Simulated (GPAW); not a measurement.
# TiPd2 (P1) in GPAW: single point with PBEsol

Aim: the single point of TiPd2 with PBEsol.

Program: GPAW 26.7.0. These are calculated values, not measurements. Logs are shortened: lines on timing, memory, paths and dates and some standing lists are left out, and cuts for length are marked. The log counts tension as positive stress, the text compression.

### 1 The cell of the first run

The typed cell holds 3 atoms: a = 4.962 Å, b = 4.962 Å, c = 4.962 Å, α = 141.46°, β = 141.46°, γ = 55.64°.

The cell comes from a database or a generator and needn't be the stable form of this composition.

### 2 Single point, PBEsol (atoms moved at random, drawn with an rms of 0.05 Å)

The input, run.py:

```python
from ase import Atoms
from ase.dft.bandgap import bandgap
from ase.io import write
from ase.units import GPa
from ase.parallel import parprint
from gpaw import GPAW, PW, setup_paths

setup_paths.insert(0, '.')

atoms = Atoms(['Pd', 'Pd', 'Ti'],
              cell=[[-1.637398, 1.637398, 4.388233],
                    [1.637398, -1.637398, 4.388233],
                    [1.637398, 1.637398, -4.388233]],
              scaled_positions=[[0.361259, 0.342768, 0.009118],
                                [0.653776, 0.661672, 0.008241],
                                [-0.010956, -0.002679, -0.001909]],
              pbc=True)

calc = GPAW(mode=PW(600),
            xc='PBEsol',
            kpts={'size': (11, 11, 11), 'gamma': True},
            occupations={'name': 'fermi-dirac', 'width': 0.05},
            nbands=39,
            convergence={'density': 1e-05, 'energy': 1e-05},
            maxiter=150,
            txt='gpaw.txt')
atoms.calc = calc
energy = atoms.get_potential_energy()
forces = atoms.get_forces()
stress = atoms.get_stress()
calc.write('gs.gpw')
write('result.traj', atoms)
parprint(f'Energy: {energy:.6f} eV')
parprint('Forces (eV/A):')
parprint(forces.round(4))
parprint('Stress (GPa):', (stress / GPa).round(3))
parprint('Fermi level:', round(calc.get_fermi_level(), 4), 'eV')
parprint(f'Gap: {bandgap(calc)[0]:.4f} eV, direct: {bandgap(calc, direct=True)[0]:.4f} eV')
```

Potentials or basis: PAW data sets generated in the run's folder for this functional, pw.

Run with:

```console
gpaw-setup -f PBEsol Pd Ti
OMP_NUM_THREADS=1 mpirun -n 4 gpaw python run.py
```

gpaw.txt:

```text
__  _  _
 | _ |_)|_||  |
 |__||  | ||/\| - 26.7.0

Input parameters:
  mode=PW(ecut=600.0),
  convergence={'density': 1e-05, 'energy': 1e-05},
  kpts=MonkhorstPack(size=(11, 11, 11), gamma=True),
  maxiter=150,
  nbands=39,
  occupations=Occupations(name='fermi-dirac', width=0.05),
  xc=XC(name='PBEsol')

Diagonalizing LCAO Hamiltonian
Converting LCAO to pw mode

       Pd

       Pd

       Ti

Atoms  # Å, Bohr magnetons
|   | symbol |         x |         y |         z |    initial magnetic moments |
|---|--------|-----------|-----------|-----------|-----------------------------|
| 0 |     Pd | -0.015347 |  0.045207 |  3.049423 | ( 0.0000,  0.0000,  0.0000) |
| 1 |     Pd |  0.026423 |  0.000565 |  5.736329 | ( 0.0000,  0.0000,  0.0000) |
| 2 |     Ti |  0.010427 | -0.016679 | -0.051456 | ( 0.0000,  0.0000,  0.0000) |

Unit cell  # Å
| periodic |         x |         y |         z |  lengths |     angles |
|----------|-----------|-----------|-----------|----------|------------|
|      yes | -1.637398 |  1.637398 |  4.388233 | 4.961727 | 141.461761 |
|      yes |  1.637398 | -1.637398 |  4.388233 | 4.961727 | 141.461761 |
|      yes |  1.637398 |  1.637398 | -4.388233 | 4.961727 |  55.640403 |

Number of symmetries: 1
Symmetry operations  # r_c * U_cc + t_c -> r_c
|   | kind |            matrix            |
|---|------|------------------------------|
| 0 |  E   |  1, 0, 0,  0, 1, 0,  0, 0, 1 |

BZ-sampling:
  Number of BZ points: 1331
  Number of IBZ points: 666

  Monkhorst-Pack size: [11, 11, 11]
  Monkhorst-Pack shift: [0, 0, 0]

K-points  # in reciprocal-cell coordinates
|     |                                coordinates |     weight |
|-----|--------------------------------------------|------------|
|   0 | (  0.00000000,   0.00000000,   0.00000000) | 0.00075131 |
|   1 | (  0.00000000,   0.00000000,   0.09090909) | 0.00150263 |
|   2 | (  0.00000000,   0.00000000,   0.18181818) | 0.00150263 |
|   3 | (  0.00000000,   0.00000000,   0.27272727) | 0.00150263 |
|   4 | (  0.00000000,   0.00000000,   0.36363636) | 0.00150263 |
|   5 | (  0.00000000,   0.00000000,   0.45454545) | 0.00150263 |
|   6 | (  0.00000000,   0.09090909,  -0.45454545) | 0.00150263 |
|   7 | (  0.00000000,   0.09090909,  -0.36363636) | 0.00150263 |
|   8 | (  0.00000000,   0.09090909,  -0.27272727) | 0.00150263 |
|   9 | (  0.00000000,   0.09090909,  -0.18181818) | 0.00150263 |
| ... |                                            |            |
| 665 | (  0.45454545,   0.45454545,   0.45454545) | 0.00150263 |

Plane wave coefficients: 1593
Cutoff: 600.0 eV

Spin-components: 1 (collinear spins)
Bands:           39
Projectors:      18
Spin-degeneracy: 2
Datatype:        complex128

Parallelization:
  kpt:    4
  domain: 1
  band:   1

Density:
  Valence electrons: 44.0
  Components: 1
  Grid points: [30 30 30]
  Charge: 0.0  # |e|

Potential:
  Grid points: [30 30 30]

species:
  Pd:
    name:    Palladium
    Z:       46.0
    valence: 16
    core:    30
    charge:  0.0  # [|e|]
    compensation charges:
      type: gauss
      rc: 0.38  # [Å]
      lmax: 2
    cutoffs:
      filter: 2.38  # [Å]
      core: 2.28  # [Å]
    projectors
    | kind |    occ | energy [eV] | rcut [Å] |
    |------|--------|-------------|----------|
    |   5s |  0.000 |      -3.290 |    1.228 |
    |   4p |  6.000 |     -51.151 |    1.360 |
    |   5p |  0.000 |      -0.235 |    1.360 |
    |   4d | 10.000 |      -4.049 |    1.228 |
    |    s |        |      23.922 |    1.228 |
    |    d |        |      23.162 |    1.228 |

    Using partial waves for Pd as LCAO basis

  Ti:
    name:    Titanium
    Z:       22.0
    valence: 12
    core:    10
    charge:  0.0  # [|e|]
    compensation charges:
      type: gauss
      rc: 0.38  # [Å]
      lmax: 2
    cutoffs:
      filter: 2.23  # [Å]
      core: 1.02  # [Å]
    projectors
    | kind |    occ | energy [eV] | rcut [Å] |
    |------|--------|-------------|----------|
    |   3s |  2.000 |     -62.441 |    1.270 |
    |   4s |  2.000 |      -4.477 |    1.270 |
    |   3p |  6.000 |     -38.776 |    1.058 |
    |   4p |  0.000 |      -1.449 |    1.058 |
    |   3d |  2.000 |      -4.275 |    1.058 |
    |    d |        |      22.937 |    1.058 |

    Using partial waves for Ti as LCAO basis

Reference energy: -297518.948019  # eV

eigensolver:
  PPCG
  Converge bands: occupied
  niter=2

density mixing:
  MSR1-Mixer
  Pratt-step length: 0.05
  Maximum mixing coefficient: 0.75
  Old densities: 10
  SVD Regularization: 0.005
  Good broyden scale: 1.0
  Trust region scale: 1.0
  Backstep threshold: 4.0
  History deletion threshold: 6.0
  Fourier metric: weight=20.0, sigma=0.015

occupation numbers:
  Fermi-Dirac:
    width: 0.0500  # eV

poisson solver:
  ecut: 4800.0  # eV

xc functional:
  name: PBEsol with 2 nearest neighbor stencil

convergence criteria:
[... 6 lines left out ...]
|iter     | |      energy | eigst |  dens |
|---------|-|-------------|-------|-------|
|iter:   1| |  -25.972489 | +0.34 |       |
|iter:   2| |  -20.788624 | -1.28 | -0.68 |
|iter:   3| |  -19.363680 | -1.79 | -1.00 |
|iter:   4| |  -18.342163 | -1.48 | -1.16 |
|iter:   5| |  -18.227066 | -2.37 | -1.62 |
|iter:   6| |  -18.192879 | -3.31 | -1.94 |
|iter:   7| |  -18.188371 | -3.62 | -2.23 |
|iter:   8| |  -18.186087 | -4.24 | -2.51 |
|iter:   9| |  -18.184415 | -4.69 | -2.72 |
|iter:  10| |  -18.184395 | -5.77 | -3.44 |
|iter:  11| |  -18.184401c| -6.26 | -3.94 |
|iter:  12| |  -18.184402c| -7.59c| -4.60 |
|iter:  13| |  -18.184402c| -7.61c| -5.08c|

Converged in 13 steps
Energy contributions relative to reference atoms: (reference = -297518.948019)

Energy contributions:
  Kinetic:         -10.965663
  Coulomb:          -1.170604
  Zero:             -0.181878
  External:          0.000000
  Xc:               -5.856983
  Entropy:          -0.018549
  Spinorbit:         0.000000
  ----------------------------
  Free energy:     -18.193677
  Extrapolated:    -18.184402

dipole moment: (-4.249539, -4.482992, 39.344147)  # |e|*Ang

Fermi level: 9.163
Eigenvalues  # (at kpt = [0.000, 0.000, 0.000])
| band index |      eig [eV] | occ [0-2] |
|------------|---------------|-----------|
|          0 |       -47.944 |     2.000 |
|        ... |               |           |
|         14 |         5.679 |     2.000 |
|         15 |         6.030 |     2.000 |
|         16 |         6.582 |     2.000 |
|         17 |         6.610 |     2.000 |
|         18 |         6.758 |     2.000 |
|         19 |         6.764 |     2.000 |
[... 8 lines left out ...]
|         28 |        21.038 |     0.000 |
|         29 |        21.039 |     0.000 |
|        ... |               |           |
|         38 |        29.712 |     0.000 |

No gap
No difference between direct/indirect transitions

Forces  # eV/Ang
|        x |        y |        z |
|----------|----------|----------|
|  0.13057 | -0.23457 | -0.62596 |  # Pd   0
| -0.09321 |  0.02354 |  0.32166 |  # Pd   1
| -0.03737 |  0.21102 |  0.30432 |  # Ti   2

Stress tensor  # eV/Ang^3
|         x |         y |         z |
|-----------|-----------|-----------|
|  0.046344 |  0.000716 | -0.000432 |
|  0.000716 |  0.046531 | -0.000026 |
| -0.000432 | -0.000026 |  0.037534 |

# Writing to gs.gpw (mode='')
```

Run time: 2.6 min. Hardware: 4 MPI ranks of AMD EPYC 9R45 (Zen 5), shared host; peak memory 0.43 GiB.

What came out:

* Free energy: -18.1937 eV
* Pressure: -7.0 GPa
* Largest force: 0.681 eV/Å
* Band gap on the k mesh: none (metal or under the smearing width)

Forces on the atoms (eV/Å):
```
Pd   0.131 -0.235 -0.626
Pd  -0.093  0.024  0.322
Ti  -0.037  0.211  0.304
```

Stress tensor (GPa, compression positive):
```
-7.43 -0.11  0.07
-0.11 -7.46  0.00
 0.07  0.00 -6.01
```

Levels at points of the mesh, in eV from the Fermi level:
```tsv
k point	band 20	band 21	band 22	band 23	band 24	band 25
(0.00, 0.00, 0.00)	-2.40	-1.55	-0.61	0.85	0.91	1.03
```

Caveat: the program warned that so skewed a cell can give wrong results.
